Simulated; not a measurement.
## Equilibrium volume of KF by functional

Space group Fm-3m (No. 225). a = 5.347 Å, b = 5.347 Å, c = 5.347 Å, α = 90.00°, β = 90.00°, γ = 90.00°
```
atom  site  symmetry       x       y       z
   K    4a      m-3m  0.0000  0.0000  0.0000
   F    4b      m-3m  0.5000  0.0000  0.0000
```

The runs use the primitive cell with vectors (0.000, 2.674, 2.674), (2.674, 0.000, 2.674), (2.674, 2.674, 0.000) Å, to which the k mesh refers.

The cell is COD entry 9008652, as deposited and not checked against the literature; nothing was relaxed.

All-electron LAPW, scalar-relativistic.

The runs use a Γ-centred 9×9×9 k mesh, Fermi–Dirac smearing of 0.01 eV, basis error target 1 meV/atom, no spin polarisation.

With PBE, a Birch–Murnaghan fit over five volumes gives V0 = 19.91 Å³/atom, B0 = 29.0 GPa and B0′ = 4.82. At the listed cell (19.11 Å³/atom) the functionals give these pressures:

```csv
functional,P (GPa)
PBE,1.32
LDA,-3.54
PBEsol,-0.72
r²SCAN,-0.56
```

Task: Taking the stiffness at this cell, B = B0 + B0′P = 35.3 GPa, to hold for all functionals, estimate each one's zero-pressure volume for this shape.

Result: Murnaghan's form from the cell, V0 = V (1 − B0′P/B)^(−1/B0′), gives PBEsol 18.74, r²SCAN 18.82 Å³/atom, against 19.91 for PBE; in length, PBEsol -2.0 %, r²SCAN -1.9 % from PBE. Each functional's own stiffness differs, by 20 to 30 % at times, and the shifts of volume are uncertain by as much. LDA lies too far from zero pressure for this estimate.

Task: A second r²SCAN run at V/V(cell) = 0.96 gives 0.91 GPa. Use both r²SCAN points to improve its estimate.

Result: The mean modulus over that step is −ΔP/Δln V = 36 GPa. A Murnaghan curve with the same B0′ through both points has B0 = 35 GPa and V0 = 18.80 Å³/atom, which confirms the first estimate of 18.82.

Run times: 9 timed runs behind this (inputs of 2 atoms) took 5 to 9.8 s of wall time each (median 5.1 s), on one thread of Arm Neoverse V1 or Arm Neoverse V2. Launch command: `dft run input.yaml --threads 1 --pin off --max-ram 2048MiB --backend cpu --events-out ev --progress --plain --runs-dir out`. The hosts were shared, so the times are rough. The program was a development build.
